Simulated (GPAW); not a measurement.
**Ca3BiN in GPAW: convergence with bands over the usual count**

Input of the first run (bands over the usual count 0.72); the others differ in this setting and in those tied to it:

File run.py:

```python
from ase.dft.bandgap import bandgap
from ase.io import read, write
from ase.units import GPa
from gpaw import GPAW, PW

atoms = read('Ca3BiN.xyz')

calc = GPAW(mode=PW(800),
            xc='LDA',
            kpts={'size': (4, 4, 4), 'gamma': True},
            occupations={'name': 'fermi-dirac', 'width': 0.05},
            nbands=29,
            convergence={'density': 1e-05, 'energy': 1e-05},
            maxiter=100,
            txt='gpaw.txt')
atoms.calc = calc
energy = atoms.get_potential_energy()
forces = atoms.get_forces()
stress = atoms.get_stress()
calc.write('gs.gpw')
write('result.traj', atoms)
print(f'Energy: {energy:.6f} eV')
print('Forces (eV/A):')
print(forces.round(4))
print('Stress (GPa):', (stress / GPa).round(3))
print('Fermi level:', round(calc.get_fermi_level(), 4), 'eV')
print(f'Gap: {bandgap(calc)[0]:.4f} eV, direct: {bandgap(calc, direct=True)[0]:.4f} eV')
```

Contents of Ca3BiN.xyz:

```xyz
5
Lattice="4.8884000000 0.0000000000 0.0000000000 0.0000000000 4.8884000000 0.0000000000 0.0000000000 0.0000000000 4.8884000000" Properties=species:S:1:pos:R:3 pbc="T T T"
Bi     0.0000000000      0.0000000000      0.0000000000
Ca     2.4442000000      2.4442000000      0.0000000000
Ca     2.4442000000      0.0000000000      2.4442000000
Ca     0.0000000000      2.4442000000      2.4442000000
N      2.4442000000      2.4442000000      2.4442000000
```

Potentials or basis: the program's PAW data sets (release 1.2.1) made for this functional, pw.

The run is started by

```bash
$ OMP_NUM_THREADS=1 python run.py
```

Hardware: 1 thread of Arm Neoverse V1, with other jobs on the host.

| bands over the usual count | energy less the tightest run, at zero smearing (meV/atom) | SCF cycles | CPU time (s) | peak memory (GiB) |
| --- | --- | --- | --- | --- |
| 0.72 | 0.00 | 11 | 29 | 0.23 |
| 0.8 | 0.00 | 11 | 34 | 0.24 |
| 0.9 | 0.00 | 11 | 36 | 0.24 |
| 1 | 0.00 | 11 | 40 | 0.25 |
| 1.3 | 0.00 | 11 | 51 | 0.26 |
| 1.7 | 0.00 | 12 | 72 | 0.28 |
| 2.5 | 0.00 | 12 | 120 | 0.31 |

Against the tightest run, the energy stays within 1 meV/atom from 0.72 on. The tightest run that finished is the yardstick and may itself not be fully converged.

Caveat, for the tightest run too: spin-orbit coupling is left out, which as a rule narrows the gap of such compounds by several tenths of an eV.
